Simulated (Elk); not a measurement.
Sc2C: near-edge spectrum at the Sc L2,3 edge

```
CELL_PARAMETERS angstrom
3.33284 0.00000 0.00000
-1.66642 2.88632 0.00000
0.00000 0.00000 5.64987
ATOMIC_POSITIONS crystal
Sc 0.66667 0.33333 0.71756
Sc 0.33333 0.66667 0.28244
C 0.00000 0.00000 0.50000
```

Atom numbers follow the list: Sc1, Sc2, C3.

Structure from Materials Project entry mp-29941 (possibly hypothetical), not relaxed further.

The calculation used DFT, PBE, all-electron APW+lo, Dirac cores, scalar-relativistic bands with second-variational spin-orbit coupling in Elk 11.2.3 with local patches.

Settings: a Γ-centred 10×10×5 k mesh, Fermi–Dirac smearing of 0.272 eV, R·Kmax = 8 on the mean sphere radius, lmax = 10, no spin polarisation; no run of a second program bears this one out, and levels, gaps and moments can depend on Elk's basis and start; second-variational spin–orbit splittings of p shells run somewhat low.

The Sc 2p shell is put among the bands by a local orbital, and Im ε is summed over dipole transitions between independent particles: no core hole and no many-body shifts, Lorentzian width 0.27 eV, then smoothed by a Gaussian of σ = 0.45 eV. The mean is that of the xx, yy and zz components. Energies count from the threshold (the core level to the lowest empty state), 380 eV on the Kohn–Sham scale; measured edges lie higher. Transitions from the deeper spin–orbit partner start 4.6 eV higher, and overlap the range shown. Heights depend on the basis, and the smearing of the occupations adds weight just under the threshold. Peak positions grow less certain, by 1 to 2 eV, past some 12 eV over an onset, and fine ripples come from the finite k mesh.

Intensity scaled to 100 at the maximum of the mean:

```tsv
E − threshold (eV)	mean	E ∥ x	E ∥ y	E ∥ z
-1.4	3	3	3	3
-0.9	5	5	5	5
-0.3	10	11	11	9
0.2	18	19	19	17
0.7	26	25	25	26
1.3	30	29	29	33
1.8	37	35	35	40
2.3	51	49	49	54
2.9	71	70	70	74
3.4	92	92	92	93
3.9	100	99	99	101
4.5	87	87	87	87
5.0	76	78	78	71
5.5	75	78	78	68
6.0	72	73	73	69
6.6	62	61	61	64
7.1	56	54	54	60
7.6	58	57	57	62
8.2	64	63	63	65
8.7	61	61	61	62
9.2	51	52	52	50
9.8	46	48	48	41
10.3	44	47	47	39
10.8	40	42	42	37
11.4	32	32	32	32
11.9	25	24	24	27
12.4	22	21	21	25
13.0	23	22	22	25
13.5	24	23	23	26
14.0	24	23	23	25
14.5	22	22	22	22
15.1	20	20	20	20
15.6	18	18	18	18
16.1	17	17	17	18
16.7	18	17	17	18
17.2	18	18	18	19
17.7	18	18	18	18
```

(1) List the distinct peaks of the mean spectrum (prominence of 5 units or more within this range), on the full energy grid.

Results:

(1) 3.8 eV (100), 8.3 eV (64).

Timing: the Elk run behind this (3 atoms in its input) needed 15 min of wall time on one thread of Arm Neoverse N1. The command was `OMP_NUM_THREADS=1 elk`. The host was shared, so the time is rough.
